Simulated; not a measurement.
An input and the part of its output that reports the observables at the nuclei.

The start is a computed structure from the Materials Project (it need not be an observed phase).

```yaml
crystal:
  lattice:
    - [8.0018974624, 0.0, 0.0]
    - [0.7465547619, 8.9855455297, 0.0]
    - [0.1839382676, 4.0848545791, 12.676101763]
  atoms:
    - { symbol: Ta, position: [0.664444, 0.89056681, 0.80925603] }
    - { symbol: Ta, position: [0.335556, 0.10943319, 0.19074397] }
    - { symbol: Ta, position: [0.87541423, 0.6370776, 0.69503571] }
    - { symbol: Ta, position: [0.12458577, 0.3629224, 0.30496429] }
    - { symbol: Tl, position: [0.75788424, 0.57968912, 0.414907] }
    - { symbol: Tl, position: [0.24211576, 0.42031088, 0.585093] }
    - { symbol: Tl, position: [0.49874644, 0.72635714, 0.11426137] }
    - { symbol: Tl, position: [0.50125356, 0.27364286, 0.88573863] }
    - { symbol: Tl, position: [0.7839553, 0.03567867, 0.42707177] }
    - { symbol: Tl, position: [0.2160447, 0.96432133, 0.57292823] }
    - { symbol: Tl, position: [0.94167228, 0.23843612, 0.0237683] }
    - { symbol: Tl, position: [0.05832772, 0.76156388, 0.9762317] }
    - { symbol: S, position: [0.99510708, 0.29274192, 0.46610486] }
    - { symbol: S, position: [0.00489292, 0.70725808, 0.53389514] }
    - { symbol: S, position: [0.61066082, 0.80819261, 0.62840076] }
    - { symbol: S, position: [0.38933918, 0.19180739, 0.37159924] }
    - { symbol: S, position: [0.9545703, 0.35581165, 0.75438122] }
    - { symbol: S, position: [0.0454297, 0.64418835, 0.24561878] }
    - { symbol: S, position: [0.89538851, 0.51103586, 0.18658438] }
    - { symbol: S, position: [0.10461149, 0.48896414, 0.81341562] }
    - { symbol: S, position: [0.60485997, 0.57158265, 0.6483732] }
    - { symbol: S, position: [0.39514003, 0.42841735, 0.3516268] }
    - { symbol: S, position: [0.63345042, 0.13896331, 0.66821521] }
    - { symbol: S, position: [0.36654958, 0.86103669, 0.33178479] }
    - { symbol: S, position: [0.27213232, 0.04282247, 0.04401234] }
    - { symbol: S, position: [0.72786768, 0.95717753, 0.95598766] }
    - { symbol: S, position: [0.47769913, 0.68431184, 0.88128315] }
    - { symbol: S, position: [0.52230087, 0.31568816, 0.11871685] }
    - { symbol: S, position: [0.27252085, 0.39798111, 0.11189816] }
    - { symbol: S, position: [0.72747915, 0.60201889, 0.88810184] }
    - { symbol: S, position: [0.04444736, 0.13278897, 0.25454629] }
    - { symbol: S, position: [0.95555264, 0.86721103, 0.74545371] }
    - { symbol: S, position: [0.41259252, 0.0715775, 0.74711738] }
    - { symbol: S, position: [0.58740748, 0.9284225, 0.25288262] }
kpoints:
  mp_grid: { grid: [4, 4, 3] }
scf:
  occupations: { method: fermi_dirac, width: 0.02 }
hamiltonian:
  xc: pbe
  pseudopotentials: { kind: paw }
output:
  forces: true
  stress: true
  populations: true
  efg:
    quadrupole_moments_barn: { Ta: 3.17, S: -0.0694 }
    contact_densities: true
  write_density: true
  write_potential: true
  elf: true
  volumetric_format: npy
relax:
  f_tol: 0.02
  max_steps: 60
```

```sh
dft run input.yaml --threads 4 --pin off --max-ram 8192MiB --backend cpu --events-out ev --progress --plain --runs-dir out
```

The run relaxes the ions first, and the block belongs to the relaxed positions.

Of the output, the block on the nuclei alone is shown; the set-up, the SCF iterations, energies, forces and stress are cut. One atom of each set with nearly equal values is shown.

```
--- PAW observables at the nuclei: V_zz in 10²¹ V/m², potentials from the cell's mean, atoms counted from 1 ---
  atom   1  Ta V_zz =   +13.840704   η = 0.4874   by run symmetry: allowed   C_q = +1060.8935 MHz
            electrostatic potential = -14483.419462 V   contact ρ = 8154485.325720 e/Å³
  atom   3  Ta V_zz =   +15.408022   η = 0.5486   by run symmetry: allowed   C_q = +1181.0289 MHz
            electrostatic potential = -14483.412127 V   contact ρ = 8154483.191628 e/Å³
  atom   5  Tl V_zz =    -6.242101   η = 0.3969   by run symmetry: allowed
            electrostatic potential = -17129.197722 V   contact ρ = 15283985.442414 e/Å³
  atom   7  Tl V_zz =    +8.243172   η = 0.7503   by run symmetry: allowed
            electrostatic potential = -17129.230908 V   contact ρ = 15283993.608111 e/Å³
  atom   9  Tl V_zz =    +8.458190   η = 0.6526   by run symmetry: allowed
            electrostatic potential = -17129.212832 V   contact ρ = 15284003.834151 e/Å³
  atom  11  Tl V_zz =   +13.531606   η = 0.8887   by run symmetry: allowed
            electrostatic potential = -17129.105070 V   contact ρ = 15283982.452631 e/Å³
  atom  13  S  V_zz =    -4.161864   η = 0.4756   by run symmetry: allowed   C_q = +6.9840 MHz
            electrostatic potential = -1633.681087 V   contact ρ = 19769.468384 e/Å³
  atom  15  S  V_zz =   +21.378756   η = 0.3966   by run symmetry: allowed   C_q = -35.8754 MHz
            electrostatic potential = -1632.456738 V   contact ρ = 19772.282248 e/Å³
  atom  17  S  V_zz =   +22.819816   η = 0.4209   by run symmetry: allowed   C_q = -38.2936 MHz
            electrostatic potential = -1632.738386 V   contact ρ = 19772.476156 e/Å³
  atom  19  S  V_zz =   +21.777008   η = 0.3507   by run symmetry: allowed   C_q = -36.5437 MHz
            electrostatic potential = -1632.698888 V   contact ρ = 19772.223271 e/Å³
  atom  21  S  V_zz =   +21.899622   η = 0.4008   by run symmetry: allowed   C_q = -36.7494 MHz
            electrostatic potential = -1632.674633 V   contact ρ = 19772.031199 e/Å³
  atom  23  S  V_zz =   +23.774916   η = 0.3992   by run symmetry: allowed   C_q = -39.8963 MHz
            electrostatic potential = -1632.720203 V   contact ρ = 19772.428002 e/Å³
  atom  25  S  V_zz =    +3.688304   η = 0.9990   by run symmetry: allowed   C_q = -6.1893 MHz
            electrostatic potential = -1633.751247 V   contact ρ = 19769.184558 e/Å³
  atom  27  S  V_zz =   +22.883484   η = 0.4248   by run symmetry: allowed   C_q = -38.4004 MHz
            electrostatic potential = -1632.697048 V   contact ρ = 19771.810775 e/Å³
  atom  29  S  V_zz =   +21.263374   η = 0.3704   by run symmetry: allowed   C_q = -35.6817 MHz
            electrostatic potential = -1632.398891 V   contact ρ = 19771.905978 e/Å³
  atom  31  S  V_zz =    -6.349021   η = 0.1592   by run symmetry: allowed   C_q = +10.6542 MHz
            electrostatic potential = -1633.812672 V   contact ρ = 19768.005795 e/Å³
  atom  33  S  V_zz =   +21.599843   η = 0.4841   by run symmetry: allowed   C_q = -36.2464 MHz
            electrostatic potential = -1632.640968 V   contact ρ = 19771.619222 e/Å³
```

The relaxation (5 steps) took 7.1 min of wall time (28 min of CPU time) and 5.6 GiB at its peak, on 4 threads of Arm Neoverse V2 (aarch64; 8 cores open to the job, memory cap 8.0 GiB, no GPU), a shared host with a load of 0.5 a core.

Spin–orbit coupling is left out, which by the program's warning shifts gradients at and beside heavy atoms such as Tl by some per cent, and by up to a factor of two. With these PAW files V_zz is typically within 2 to 3 % of all-electron values, but misses above 10 % occur on Ta.
